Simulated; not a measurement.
## SnSeS: the effect of functional

SnSeS:

```
CELL_PARAMETERS angstrom
3.73497 0.00000 0.00000
-1.86748 3.23458 0.00000
0.00000 0.00000 6.32131
ATOMIC_POSITIONS crystal
Sn 0.33333 0.66667 0.00765
Se 0.00000 0.00000 0.75771
S 0.66667 0.33333 0.23464
```

The cell comes from a database or a generator and needn't be the stable form of this composition.

The cell isn't the ideal one: volume scaled by 0.98.

Alike in all runs:

| Quantity | Value |
| --- | --- |
| Program | unnamed code |
| Task | single point |
| Potentials or basis | all-electron LAPW, scalar-relativistic |
| Cutoff | 241 eV (chosen from the basis error) |
| Basis error allowed | 0.002 eV/atom |
| k mesh | 8 × 8 × 4 |
| Occupations | fermi-dirac, width 0.05 eV |
| Spin | no spin polarisation |

```tsv
functional	gap on the mesh (eV)	pressure (GPa)	largest force (eV/Å)
LDA	?	?	?
PBEsol	0.96	0.7	0.24
r2SCAN	1.34	1.4	0.19
```

Problem. What does the run with functional LDA give?

Solution. gap on the mesh 0.88 eV; pressure -1.0 GPa; largest force 0.12 eV/Å.

Caveats: spin-orbit coupling is left out, which moves the levels of the heavy elements; this functional lacks dispersion, which binds the layers, so the pressure and a relaxed spacing across them are unreliable (some runs).

A k mesh can miss the band edges.

Wall times with 3 atoms in the input: PBEsol single point, 18 s; LDA single point, 18 s; r2SCAN single point, 23 s. They ran on 2 threads of Arm Neoverse V2. The times give a sense of scale, and aren't a controlled comparison. The hosts were shared with other jobs. The program was a development build.
